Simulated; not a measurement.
Input of a run:

input.yaml

```yaml
crystal:
  lattice:
    - [5.1487, 0.0, 0.0]
    - [0.0, 5.2023, 0.0]
    - [-0.8477618041, 0.0, 5.2551587544]
  atoms:
    - { symbol: Zr, position: [0.2762, 0.4603, 0.709] }
    - { symbol: Zr, position: [0.7238, 0.9603, 0.791] }
    - { symbol: Zr, position: [0.7238, 0.5397, 0.291] }
    - { symbol: Zr, position: [0.2762, 0.0397, 0.209] }
    - { symbol: O, position: [0.0694, 0.1685, 0.8463] }
    - { symbol: O, position: [0.9306, 0.6685, 0.6537] }
    - { symbol: O, position: [0.9306, 0.8315, 0.1537] }
    - { symbol: O, position: [0.0694, 0.3315, 0.3463] }
    - { symbol: O, position: [0.449, 0.7441, 0.9792] }
    - { symbol: O, position: [0.551, 0.2441, 0.5208] }
    - { symbol: O, position: [0.551, 0.2559, 0.0208] }
    - { symbol: O, position: [0.449, 0.7559, 0.4792] }
hamiltonian:
  xc: pbe
  pseudopotentials: { kind: paw }
  hubbard: { sites: [{ species: Zr, l: d, u_eff: 1.0 }] }
kpoints:
  mp_grid: { grid: [5, 5, 5] }
  band_path:
    path:
      - [[0.0, 0.0, 0.0], [0.0, 0.0, 0.5], [-0.433986103, 0.0, 0.5714582014], [-0.5, 0.0, 0.5], [-0.5, 0.5, 0.5], [-0.566013897, 0.5, 0.4285417986], [-0.5, 0.5, 0.0], [-0.5, 0.0, 0.0], [-0.566013897, 0.0, 0.4285417986]]
      - [[-0.433986103, 0.5, 0.5714582014], [0.0, 0.5, 0.5], [0.0, 0.5, 0.0]]
      - [[0.0, 0.0, 0.5], [0.0, 0.5, 0.5]]
    npoints: 10
scf:
  occupations: { method: fermi_dirac, width: 0.05 }
  n_extra_bands: 30
output:
  forces: true
  stress: true
  eigenvalues: true
  fatbands: true
```

Potentials or basis: built-in PAW.

Command:

```bash
$ dft run input.yaml --threads 2 --pin off --max-ram 5120MiB --backend cpu --events-out ev --progress --plain --runs-dir out
```

(1) What does it give for the pressure?

(2) What does it give for the band gap along the path?

(3) What does it give for the largest force?

(4) What does it give for the band gap on the k mesh?

Answers

(1) 6.0 GPa.

(2) 3.82 eV, indirect (least direct gap 3.87 eV).

(3) 0.111 eV/Å.

(4) 3.84 eV, indirect (least direct gap 3.90 eV).

Caveat: the pressure holds a Pulay correction of +0.7 GPa for the finite cutoff.

**What was measured.**

From “The Role of Oxygen Vacancies in Phase Transition and the Optical Absorption Properties within Nanocrystalline ZrO2”, 2024, pmc:11173411, for a bulk crystal of ZrO2: band gap 5.83 eV (direct).

Measured gap of ZrO2: 5.83 eV (direct; quoted in “The Role of Oxygen Vacancies in Phase Transition and the Optical Absorption Properties within Nanocrystalline ZrO2”, 2024, pmc:11173411). This calculation gives 3.82 eV (-2.01 eV). Spin-orbit coupling on Zr is left out. The value is that of PBE+U, without temperature or zero-point motion.

Run time: the PBE+U band structure behind this (12 atoms in its input) took 55 s (wall time) on 2 threads of Arm Neoverse V1, with a peak memory of 1.3 GiB. The host was shared, so the time is rough. The program was a development build.
